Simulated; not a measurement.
TiO — coordination and ⁴⁹Ti quadrupole coupling

Cell: a Materials Project structure (computed, not necessarily an observed phase), atoms as given.

Space group P-62m (No. 189); a = 4.9891, c = 2.8733 Å, γ = 120.00°.

```csv
site,Wyckoff,site symmetry,x,y,z
Ti1,2d,-6..,0.6667,0.3333,0.5000
Ti3,1a,-62m,0.0000,0.0000,0.0000
O,3f,m2m,0.6056,0.6056,0.0000
```

One atom of each set is listed.

The numbers come from a DFT calculation (PBE, plane waves and PAW (field gradients read without the response of the frozen cores, which leaves them typically 4 to 6 % off), scalar-relativistic, collinear spin, 420 eV cutoff, Γ-centred 6×6×9 k-points, Fermi–Dirac smearing 0.05 eV). Start moments as typed (μB): 2 on each Ti, none on the rest.

Q(⁴⁹Ti) = 247.0 mb.

(1) Rank these Ti sites by |C_Q|, smallest first.
A. Ti3: 3 O at 1.97 Å; also 3 O at 3.02 Å
B. Ti1: 6 O at 2.10 Å

Results:

(1) B (8.43 MHz, η = 0.00), A (11.0 MHz, η = 0.00).

An axis of threefold or higher order runs through Ti1 and Ti3, so V_zz lies along it and η is zero.

The run finds no gap above 0.1 eV (a metal, or nearly one), so the gradients can move by 10 % or more with the k-mesh. Semilocal functionals can leave a metal where correlation in the d or f shell opens a gap in the real compound, and that would change the values at and beside Ti. The start moments die out, and the run ends without spin.

The run behind this (6 atoms in its input) took 27 s (wall time) on one thread of Intel Xeon Platinum 8175M (Skylake/Cascade Lake), with a peak memory of 0.5 GiB. Launch command: `dft run input.yaml --threads 1 --pin off --max-ram 3072MiB --backend cpu --events-out ev --progress --plain --runs-dir out`. The host was shared with other jobs. The program was a development build.
